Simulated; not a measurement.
Set up this calculation, as the native input.

```
Task                                : band structure
Functional                          : PBEsol
Potentials or basis                 : built-in PAW
Cutoff                              : 420 eV (not typed: the program's choice for these potentials)
k mesh                              : 8 × 7 × 4
Occupations                         : fermi-dirac, width 0.05 eV
Spin                                : spin-orbit coupling, no magnetisation
Path                                : [["G", "X", "S", "Y", "G", "Z", "U", "R", "T", "Z"], ["Y", "T"], ["U", "X"], ["S", "R"]]
Points for each segment of the path : 14
```

CuTe:

```
CELL_PARAMETERS angstrom
3.15500 0.00000 0.00000
0.00000 4.09200 0.00000
0.00000 0.00000 6.95600
ATOMIC_POSITIONS crystal
Te 0.50000 0.50000 0.77870
Te 0.00000 0.00000 0.22130
Cu 0.50000 0.00000 0.54730
Cu 0.00000 0.50000 0.45270
```

These files were run (other wordings do the same):

input.yaml

```yaml
crystal:
  lattice:
    - [3.155, 0.0, 0.0]
    - [0.0, 4.092, 0.0]
    - [0.0, 0.0, 6.956]
  atoms:
    - { symbol: Te, position: [0.5, 0.5, 0.7787] }
    - { symbol: Te, position: [0.0, 0.0, 0.2213] }
    - { symbol: Cu, position: [0.5, 0.0, 0.5473] }
    - { symbol: Cu, position: [0.0, 0.5, 0.4527] }
hamiltonian:
  xc: pbesol
  pseudopotentials: { kind: paw_fr }
magnetization:
  noncollinear: true
  spin_orbit: true
kpoints:
  mp_grid: { grid: [8, 7, 4] }
  band_path:
    path:
      - [[0.0, 0.0, 0.0], [0.5, 0.0, 0.0], [0.5, 0.5, 0.0], [0.0, 0.5, 0.0], [0.0, 0.0, 0.0], [0.0, 0.0, 0.5], [0.5, 0.0, 0.5], [0.5, 0.5, 0.5], [0.0, 0.5, 0.5], [0.0, 0.0, 0.5]]
      - [[0.0, 0.5, 0.0], [0.0, 0.5, 0.5]]
      - [[0.5, 0.0, 0.5], [0.5, 0.0, 0.0]]
      - [[0.5, 0.5, 0.0], [0.5, 0.5, 0.5]]
    npoints: 14
scf:
  occupations: { method: fermi_dirac, width: 0.05 }
  n_extra_bands: 10
output:
  forces: true
  stress: true
  eigenvalues: true
  fatbands: false
```

Potentials or basis: built-in PAW.

The run is started by

```sh
$ dft run input.yaml --threads 2 --pin off --max-ram 5632MiB --backend cpu --events-out ev --progress --plain --runs-dir out
```

It gave:

* Pressure: -2.6 GPa
* Largest force: 0.269 eV/Å
* Band gap on the k mesh: none (metal or under the smearing width)

Caveat: this functional lacks dispersion, which binds the layers, so the pressure and a relaxed spacing across them are unreliable; the PAW data sets come from PBE, with cores solved anew for the run's functional, which leaves a small shift of forces and pressure.

It took 3.5 min on 2 threads of Intel(R) Xeon(R) Processor @ 2.50GHz (Skylake/Cascade Lake) (shared host), peak memory 1.4 GiB.
